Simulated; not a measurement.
**AlGaN₂ films: biaxial stress and wafer bow**

Plane-wave DFT, PBEsol, scalar-relativistic PAW potentials, cutoff 420 eV, no spin-orbit coupling; no spin polarisation. AlGaN₂ in space group P3m1, a structure that wasn't matched to a measured phase, strained equally along a and b of the conventional cell, with c and the atoms relaxed within the symmetry (a film with c along the normal). Stress is the in-plane mean, tension positive.

| strain (%) | stress (GPa) | E − E(0) (meV/atom) |
| --- | --- | --- |
| -6.0 | -32.87 | 123.1 |
| -4.0 | ? | 52.6 |
| -2.0 | -9.55 | 12.6 |
| +0.0 | 0.00 | 0.0 |
| +2.0 | 8.20 | 11.5 |
| +4.0 | 15.09 | 44.0 |
| +6.0 | 20.74 | 94.2 |

Task: Fit the stress, get the biaxial modulus and predict the missing row.

Result: A parabola through the given rows is σ = -0.01 + 4.462 ε -0.1685 ε² GPa (ε in %), so M = dσ/dε = 446 GPa at zero. It predicts -20.55 GPa at -4.0 %; the run gave -20.48 GPa. The miss is 0.07 GPa, so the fit holds. The negative square term means that the film is stiffer in compression than in tension. The energies check it: E/V = Mε² at small strain, and a cubic fit with V = 10.93 Å³/atom gives M = 443 GPa, in agreement.

Task: How much does a 20 nm film at -0.3 % strain bow a 300 mm Si(001) wafer 775 μm thick?

Result: The fit, without its small constant, gives σ = -1.35 GPa. Stoney's formula, κ = 6σt_f/(M_s t_s²) with M_s = 180.5 GPa for Si(001) (literature), gives |κ| = 1.49×10⁻³ m⁻¹ and a bow κr²/2 = 16.8 μm at r = 150 mm, with the film side convex (compression pushes the centre up). This assumes a single-crystal or fully textured, unrelaxed film at 0 K.

Cost: about 6.2 core-minutes for the runs cited, on Intel Xeon Platinum 8488C (Sapphire Rapids) (shared hosts).

The film resists compression more strongly than tension because the bond potential is anharmonic: short-range repulsion steepens as the metal–nitrogen bonds shorten, while the restoring force softens as they stretch. The large modulus, 446 GPa against 180.5 GPa for the silicon substrate, reflects short, strong, polar-covalent bonds to nitrogen, even though the free c axis relieves part of the load through the Poisson response.

At the strain used for the wafer, the quadratic term hardly matters, so the bow rests on the linear modulus and not on the asymmetry. It stays modest despite gigapascal stress because curvature follows the film's force per unit width, which is small for so thin a layer. Since linear elasticity is isotropic in the basal plane of a trigonal crystal, in-plane rotated domains with a common c axis should give nearly the same bow, provided their boundaries relieve little stress. The smooth curve out to large strain doesn't establish that a film would survive there without cracking or forming dislocations.
